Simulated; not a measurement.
The system is AgBr.

```xyz
2
Lattice="0.0000 2.8702 2.8702 2.8702 0.0000 2.8702 2.8702 2.8702 0.0000" Properties=species:S:1:pos:R:3 pbc="T T T"
Ag    0.0000    0.0000    0.0000
Br    2.8702    2.8702    2.8702
```

| Item | Value |
| --- | --- |
| Program | unnamed code |
| Task | relaxation of cell and atoms |
| Functional | RPBE |
| Dispersion | D3(BJ) |
| Potentials or basis | built-in PAW |
| Cutoff | 420 eV (not typed: the program's choice for these potentials) |
| k mesh | 8 × 8 × 8 |
| Occupations | fermi-dirac, width 0.05 eV |
| Spin | no spin polarisation |

At the start: volume 23.64 Å³/atom.

Task: Where does the relaxation end?

Result: It ends after 5 steps and the volume is 19.92 Å³/atom (-15.8 %); space group Fm-3m (No. 225, to 0.05 Å).

Step by step:
```csv
step,energy change (eV),largest force (eV/Å),volume (Å³)
1,0.0000,0.0000,47.29
2,-0.2431,0.0000,40.70
3,-0.2472,0.0000,39.40
4,-0.2482,0.0000,39.83
5,-0.2460,0.0000,39.83
```

Final structure:
```
CELL_PARAMETERS angstrom
0.00000 2.71058 2.71058
2.71058 0.00000 2.71058
2.71058 2.71058 0.00000
ATOMIC_POSITIONS crystal
Ag 0.00000 0.00000 0.00000
Br 0.50000 0.50000 0.50000
```

Caveat: the volume moved by over 15 %; the plane-wave basis is chosen anew once the cell has moved, so the energies of steps on either side of that aren't comparable; the volume moved by -16 % from the deposited cell, more than functionals usually miss; the PAW data sets come from PBE, with cores solved anew for the run's functional, which leaves a small shift of forces and pressure.

The RPBE+D3(BJ) cell relaxation behind this (2 atoms in its input) took 2.2 s (wall time) on 2 threads of Intel Xeon 6975P-C (Granite Rapids), with a peak memory of 0.4 GiB. The command was `dft run input.yaml --threads 2 --pin off --max-ram 5632MiB --backend cpu --events-out ev --progress --plain --runs-dir out`. The host was shared, so the time is rough. The program was a development build.
